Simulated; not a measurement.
**ZrZnN₂: stationary points along a deformation path**

The calculation used an electronic-structure code, DFT LDA, scalar-relativistic, plane waves, PAW. Settings: plane waves to 420 eV, k-mesh 12×12×6 (Γ-centred), Gaussian smearing 0.05 eV. No spin polarisation. Energies are free energies at this smearing, counted from the undisturbed cell; pressure is positive in compression.

The starting cell (as given, not relaxed at this level; it stands at -8.6 GPa, and it needn't be the usual structure):

```yaml
crystal:
  lattice:
    - [3.28126, 0.00000, 0.00000]
    - [-1.64063, 2.84165, 0.00000]
    - [0.00000, 0.00000, 5.28227]
  atoms:
    - { symbol: Zr, position: [0.00000, 0.00000, 0.00213] }
    - { symbol: Zn, position: [0.66667, 0.33333, 0.45003] }
    - { symbol: N, position: [0.33333, 0.66667, 0.26049] }
    - { symbol: N, position: [0.66667, 0.33333, 0.81732] }
```

At fixed volume and fractional coordinates, lengths along (0.000, 0.000, 1.000) are scaled against those across it; ρ is that ratio over its starting value. V = 12.313 Å³/atom. Δσ is the stress along the axis less the mean stress across it (compression positive).

```
    ρ  ΔE (meV/atom)  Δσ (GPa) space group
0.800          375.1     67.22         P3m1
0.850          195.4     48.43         P3m1
0.920           48.7     24.00         P3m1
0.960           10.5     11.10         P3m1
1.000            0.0     -1.05         P3m1
1.050           20.4    -15.23         P3m1
1.100           72.5    -28.37         P3m1
1.200          251.9    -51.89         P3m1
1.300          506.1    -71.20         P3m1
```

Q: How does the stress give the slope of the energy, and where is the energy stationary?

A: Along the path d ln(length) is 2/3 d ln ρ on the axis and −1/3 d ln ρ across it, so dE/d ln ρ = −(2/3) V Δσ: the energy falls with ρ where Δσ is positive. Δσ vanishes or changes sign between ρ = 0.960 and 1.000, a minimum (near 1.00 by linear interpolation). Pairs of stationary points between two samples would go unseen, and could change a minimum read from distant neighbours into a maximum.

Q: Integrate that slope from ρ = 1 to 1.200 by the trapezoid rule.

A: With V/N in Å³ and 1 eV/Å³ = 160.2 GPa the slopes at ρ = 1.000, 1.050, 1.100, 1.200 are 54, 780, 1454, 2659 meV/atom per unit of ln ρ. The steps add 20.3 + 52.0 + 178.9 = 251.2 meV/atom, against 251.9 from the energies; the trapezoid rule misses the curvature of the slope within each step.

Forces appear on the atoms along this scan, and letting them relax would lower the energy and soften the response. The gap closes along the scan, which can put kinks into the curve.

Cost: 9 of the runs behind this (LDA single point; inputs of 4 atoms) needed 3.1 to 3.8 s of wall time each (median 3.2 s), on one thread (processor not recorded). The program was a development build.
